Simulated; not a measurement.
Here is a calculation.

input

```
crystal:
  lattice:
    - [1.3622969706, 0.7865225227, 4.24445499]
    - [-1.3622969706, 0.7865225227, 4.24445499]
    - [0.0, -1.5730450454, 4.24445499]
  atoms:
    - { symbol: Pt, position: [0.5, 0.5, 0.5] }
    - { symbol: Cu, position: [0.0, 0.0, 0.0] }
hamiltonian:
  xc: hf
  pseudopotentials: { kind: paw }
kpoints:
  mp_grid: { grid: [6, 6, 6] }
scf:
  occupations: { method: fermi_dirac, width: 0.05 }
output:
  forces: true
  stress: true
  eigenvalues: true
relax:
  f_tol: 0.01
  max_steps: 40
  cell: { stress_tol: 0.05 }
```

**Question.** Predict the relaxed cell.

**Answer.** a = 4.736 Å, b = 4.736 Å, c = 4.736 Å, α = 34.56°, β = 34.56°, γ = 34.56°.

**Question.** Predict the band gap on the k mesh.

**Answer.** None (metal or under the smearing width).

**Question.** What does it give for the relaxed volume?

**Answer.** 15.26 Å³/atom.

The path:
```tsv
step	energy change (eV)	largest force (eV/Å)	volume (Å³)
1	0.0000	0.0000	27.29
2	-0.1565	0.0000	30.70
3	-0.1605	0.0000	30.57
4	-0.1608	0.0000	30.55
5	-0.1803	0.0000	30.55
6	-0.1805	0.0000	30.51
7	-0.1801	0.0000	30.51
```

Caveat: the k mesh is coarse (spacing up to 0.45 Å⁻¹), so the values aren't converged, least of all with exact exchange; the plane-wave basis is chosen anew once the cell has moved, so the energies of steps on either side of that aren't comparable; the pressure holds a Pulay correction of +1.0 GPa for the finite cutoff; the PAW data sets come from PBE, with cores solved anew for the run's functional, which leaves a small shift of forces and pressure. Spin-orbit coupling is left out, which matters for the levels of Pt.

Run time: the HF cell relaxation behind this (2 atoms in its input) needed 2.4 min on one NVIDIA H100 GPU, with 2 threads of AMD EPYC 7R13 (Zen 3). The host was shared with other jobs. The program was a development build.
